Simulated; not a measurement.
## FeB: from the end of a run back to its start

We look at FeB: an experimental structure (space group Pnma), with 8 atoms per cell. The computed pressure is over 10 GPa in size, so the cell is far from the computed equilibrium volume. Source: COD entry 4003012, which need not be the ambient phase.

```yaml
crystal:
  lattice:
    - [5.50201, 0.00000, 0.00000]
    - [0.00000, 2.94825, 0.00000]
    - [0.00000, 0.00000, 4.05960]
  atoms:
    - { symbol: Fe, position: [0.17709, 0.25000, 0.11988] }
    - { symbol: Fe, position: [0.32291, 0.75000, 0.61988] }
    - { symbol: Fe, position: [0.67709, 0.25000, 0.38012] }
    - { symbol: Fe, position: [0.82291, 0.75000, 0.88012] }
    - { symbol: B, position: [0.03630, 0.25000, 0.61410] }
    - { symbol: B, position: [0.46370, 0.75000, 0.11410] }
    - { symbol: B, position: [0.53630, 0.25000, 0.88590] }
    - { symbol: B, position: [0.96370, 0.75000, 0.38590] }
```

Atoms are numbered from 1 in the order listed.

Level of theory: DFT, LDA, PAW, plane waves, scalar-relativistic in a development build ahead of 0.2.0.

* Plane-wave cutoff: 420 eV
* k-point mesh: 4×7×5 (Γ-centred)
* Occupations: Fermi–Dirac smearing, 0.1 eV
* Valence electrons: 76

Site moments are integrals over atomic spheres and don't add up to the total.

The mesh is too coarse to rank close states of a metal with certainty: differences of some tens of meV/atom may change, at times in sign.

In a plain SCF nothing is tried after convergence. Ends within 0.2 meV/atom and 0.1 μB count as one state.

One run gave this history:

```json
{"iteration": "1", "Harris–Foulkes energy + 18284 (eV)": "0.1700", "largest residual (eV)": "1.09e+01", "M (μB)": "0.00", "absolute moment (μB)": "6.35"}
{"iteration": "2", "Harris–Foulkes energy + 18284 (eV)": "1.6019", "largest residual (eV)": "8.87e-01", "M (μB)": "0.00", "absolute moment (μB)": "6.09"}
{"iteration": "3", "Harris–Foulkes energy + 18284 (eV)": "1.8343", "largest residual (eV)": "3.88e-01", "M (μB)": "0.00", "absolute moment (μB)": "5.87"}
{"iteration": "4", "Harris–Foulkes energy + 18284 (eV)": "1.9381", "largest residual (eV)": "3.58e-01", "M (μB)": "0.00", "absolute moment (μB)": "5.61"}
{"iteration": "5", "Harris–Foulkes energy + 18284 (eV)": "1.8973", "largest residual (eV)": "2.65e-01", "M (μB)": "0.00", "absolute moment (μB)": "5.46"}
{"iteration": "6", "Harris–Foulkes energy + 18284 (eV)": "1.8829", "largest residual (eV)": "1.91e-01", "M (μB)": "-0.02", "absolute moment (μB)": "5.35"}
{"iteration": "8", "Harris–Foulkes energy + 18284 (eV)": "1.8509", "largest residual (eV)": "1.12e-01", "M (μB)": "0.00", "absolute moment (μB)": "5.13"}
{"iteration": "9", "Harris–Foulkes energy + 18284 (eV)": "1.8390", "largest residual (eV)": "8.63e-02", "M (μB)": "0.00", "absolute moment (μB)": "5.04"}
{"iteration": "11", "Harris–Foulkes energy + 18284 (eV)": "1.8260", "largest residual (eV)": "5.42e-02", "M (μB)": "0.00", "absolute moment (μB)": "4.87"}
{"iteration": "13", "Harris–Foulkes energy + 18284 (eV)": "1.8025", "largest residual (eV)": "2.60e-02", "M (μB)": "0.03", "absolute moment (μB)": "4.22"}
{"iteration": "15", "Harris–Foulkes energy + 18284 (eV)": "1.8028", "largest residual (eV)": "4.48e-04", "M (μB)": "0.00", "absolute moment (μB)": "4.13"}
{"iteration": "16", "Harris–Foulkes energy + 18284 (eV)": "1.8029", "largest residual (eV)": "6.34e-05", "M (μB)": "0.00", "absolute moment (μB)": "4.13"}
{"iteration": "18", "Harris–Foulkes energy + 18284 (eV)": "1.8029", "largest residual (eV)": "1.59e-07", "M (μB)": "0.00", "absolute moment (μB)": "4.14"}
{"iteration": "20", "Harris–Foulkes energy + 18284 (eV)": "1.8029", "largest residual (eV)": "3.82e-08", "M (μB)": "0.00", "absolute moment (μB)": "4.14"}
{"iteration": "21", "Harris–Foulkes energy + 18284 (eV)": "1.8029", "largest residual (eV)": "1.88e-05", "M (μB)": "0.00", "absolute moment (μB)": "4.14"}
{"iteration": "23", "Harris–Foulkes energy + 18284 (eV)": "1.8029", "largest residual (eV)": "3.47e-08", "M (μB)": "0.00", "absolute moment (μB)": "4.14"}
```

It ended antiferromagnetic, site moments Fe1 0.95, Fe2 -0.95, Fe3 0.95, Fe4 -0.95 μB, total 0.00 μB per cell, no gap on the k-mesh.

**Question.** These set-ups ended in different states. Which one gave the run above?
A. usual moments times 0.5, signs +-+-, plain SCF [Fe1 2.00, Fe2 -2.00, Fe3 2.00, Fe4 -2.00 μB]
B. opposed moments ++--, plain SCF [Fe1 4.00, Fe2 4.00, Fe3 -4.00, Fe4 -4.00 μB]
C. a moment on one site alone, plain SCF [Fe3 4.00 μB]

**Answer.** A. The others ended as follows, with energies against this run: “opposed moments ++--, plain SCF” antiferromagnetic, -5.0 meV/atom; “a moment on one site alone, plain SCF” ferromagnetic, -31.5 meV/atom.

Cost: 3 timed runs behind this (inputs of 8 atoms) took 18 to 31 s of wall time each, on 2 threads (processor not recorded).
